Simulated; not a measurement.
EuO:

```
Eu O
1.0
     0.00000    2.57195    2.57195
     2.57195    0.00000    2.57195
     2.57195    2.57195    0.00000
Eu O
1 1
Cartesian
  0.0000 0.0000 0.0000
  2.5720 2.5720 2.5720
```

```yaml
Program: an electronic-structure code
Task: relaxation of cell and atoms
Functional: LDA
Potentials_or_basis: built-in PAW
Cutoff: "420 eV (not typed: the program's choice for these potentials)"
k_mesh: 9 × 9 × 9
Occupations: fermi-dirac, width 0.05 eV
Spin: collinear spin, ferromagnetic start
Starting_moments: "[7.0, 0.0] μB"
```

At the start: volume 17.01 Å³/atom.

Problem. How do energy, volume and symmetry change on relaxing?

Solution. It ends after 7 steps and the volume is 14.72 Å³/atom (-13.5 %); space group Fm-3m (No. 225, to 0.05 Å); moment 6.81 μB per cell.

Step by step:
```tsv
step	energy change (eV)	largest force (eV/Å)	volume (Å³)
1	0.0000	0.0000	34.03
2	-0.2250	0.0000	29.29
3	-0.2245	0.0000	29.63
4	-0.2249	0.0000	29.55
5	-0.2153	0.0000	29.55
6	-0.2159	0.0000	29.44
7	-0.2155	0.0000	29.44
```

Final structure:
```
CELL_PARAMETERS angstrom
0.00000 2.45068 2.45068
2.45068 0.00000 2.45068
2.45068 2.45068 0.00000
ATOMIC_POSITIONS crystal
Eu 0.00000 0.00000 0.00000
O 0.50000 0.50000 0.50000
```

Caveat: the plane-wave basis is chosen anew once the cell has moved, so the energies of steps on either side of that aren't comparable; the pressure holds a Pulay correction of +0.6 GPa for the finite cutoff; the volume moved by -13 % from the deposited cell, more than functionals usually miss; a cell with one magnetic atom can't hold antiferromagnetic order, which such compounds often take; without U or exact exchange the f levels are misplaced, which can close gaps and shift moments and volumes; the PAW data sets come from PBE, with cores solved anew for the run's functional, which leaves a small shift of forces and pressure.

The LDA cell relaxation behind this (2 atoms in its input) needed 9.4 s of wall time on 2 threads of Arm Neoverse V1, with a peak memory of 0.32 GiB. Command: `dft run input.yaml --threads 2 --pin off --max-ram 5632MiB --backend cpu --events-out ev --progress --plain --runs-dir out`. The host was shared with other jobs. The program was a development build.
